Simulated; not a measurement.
Theory: DFT PBE, scalar-relativistic, plane waves, PAW. All cells share a 420 eV cutoff and Γ-centred k meshes spaced at most about 0.3 Å⁻¹ (about 0.25 or finer for metals, 2π included). No spin polarisation.

Each guess is relaxed in cell and atoms at zero pressure, on a coarse mesh first where it starts far from rest and then on a converged one. The steps can't lower the symmetry of the start, but it can rise. Energies are static (0 K, no zero-point motion).

Two unrelaxed guesses for LuH₃:

Guess 1.

```
CELL_PARAMETERS angstrom
3.51554 0.00000 0.00000
0.00000 3.51554 0.00000
0.00000 0.00000 3.21322
ATOMIC_POSITIONS crystal
Lu 0.00000 0.00000 0.00000
H 0.00000 0.50000 0.50000
H 0.50000 0.00000 0.50000
H 0.50000 0.50000 0.00000
```

Guess 2.

```
CELL_PARAMETERS angstrom
2.84372 0.00000 0.00000
0.00000 2.84372 0.00000
0.00000 0.00000 2.84372
ATOMIC_POSITIONS crystal
Lu 0.00000 0.00000 0.00000
H 0.50000 0.00000 0.00000
H 0.00000 0.50000 0.00000
H 0.00000 0.00000 0.50000
```

Task: Do they relax into the same structure? If not, which is lower?

Result: No. Guess 1 ends lower, by 153 meV/atom. Guess 1: P4/mmm at 9.9 Å³/atom → Pm-3m (Cu3Au (L1_2) type) at 8.3 Å³/atom; Guess 2: Pm-3m at 5.7 Å³/atom → Pm-3m (ReO3 type) at 17.5 Å³/atom. Counting H atoms around Lu (those within 1.25 times the shortest such distance or 1.15 times the sum of covalent radii, 1.27 where that leaves under three), the end of guess 1 has Lu 12 and the end of guess 2 has Lu 6. End of guess 1. Conventional cell: a = 3.220 Å. Lu is surrounded by 12 H at 2.28 Å; H has 4 Lu at 2.28 Å and 8 H at 2.28 Å. End of guess 2. Conventional cell: a = 4.123 Å. Lu has 6 H at 2.06 Å; H has 2 Lu at 2.06 Å.

Ends held by symmetry can be saddle points. Neither end is the lowest form computed: that has space group P-3c1 (No. 165), is reached from a Materials Project cell and lies 214 meV/atom below the better end. With hydrogen, zero-point motion can shift such differences by 10 meV/atom or more. Some candidate types were left out of the draw beforehand, so a known form may be missing.
